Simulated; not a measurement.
An input for the program (NiO2):

Contents of run.py:

```python
import json

import ase.io
import numpy as np

import dft as az

atoms = ase.io.read("NiO2.xyz")
atoms.set_initial_magnetic_moments([1.0, 0.0, 0.0])

calculation = (
    az.Crystal.from_ase(atoms)
    .calculation()
    .kpoints(11, 11, 6)
    .functional("rpbe")
    .pseudopotentials(kind="nc", source="spms")
    .hubbard(double_counting="amf")
    .hubbard("Ni", "d", u_eff=4.0)
    .scf(extra_bands=7)
    .occupations(method="fermi_dirac", width=0.1)
    .density_of_states(energy_step=0.05, projected=True, nscf_kmesh=(17, 17, 9))
    .forces()
    .stress()
    .band_table(publish=True)
    .spin("collinear", soc=True)
)
outcome = calculation.run(threads=2, events_out="events.jsonl")

report = outcome.report
for line in open("events.jsonl"):
    event = json.loads(line)
    if event["event"] == "scf_iter":
        d = event["data"]
        print(f"SCF {d['iter']:3d}  HF = {d['harris_foulkes_ev']:.6f} eV  dr2 = {d['dr2_ev']:.2e} eV")
    elif event["event"] in ("relax_step", "md_step"):
        d = event["data"]
        print(f"{event['event']} {d['step']:3d}  E = {d['lagrangian_ev']:.6f} eV")
np.set_printoptions(precision=5, suppress=True, linewidth=110)
print("converged:", report["converged"], "after", report["n_iterations"], "iterations")
print(f"free energy {report['free_energy_ev']:.6f} eV, Fermi level {report['fermi_energy_ev']:.4f} eV")
for key in ("band_edges_ev", "magnetization_mub", "site_moments_mub", "site_moments_nc_mub", "forces_ev_ang",
                "stress_gpa"):
    if report.get(key) is not None:
        print(key, np.array(report[key]), sep="\n")
```

NiO2.xyz

```xyz
3
Lattice="2.7987818650 0.0000000000 0.0000000000 -1.3993909325 2.4238161948 0.0000000000 0.0000000000 0.0000000000 4.6182730000" Properties=species:S:1:pos:R:3 pbc="T T T"
Ni     0.0000000000      0.0000000000      2.3091365000
O     -0.0000000001      1.6158774633      1.3575921494
O      1.3993909326      0.8079387315      3.2606808506
```

Potentials or basis: SPMS NC.

The run is started by

```sh
$ python run.py
```

Problem. What does the program do with it?

Solution. The run stopped without a result. It printed:

Output:

```text
Traceback (most recent call last):
  File "run.py", line 25, in <module>
  [frames inside libraries left out]
dft.errors.InputError: .spin('collinear', soc=True): soc=True belongs to the noncollinear treatment, not to the collinear one; write .spin('noncollinear', soc=True)
```

Time and hardware: the run behind this (3 atoms in its input) lasted 0.61 s of wall time on 2 threads of Arm Neoverse V2. The host was shared, and the program was a development build.
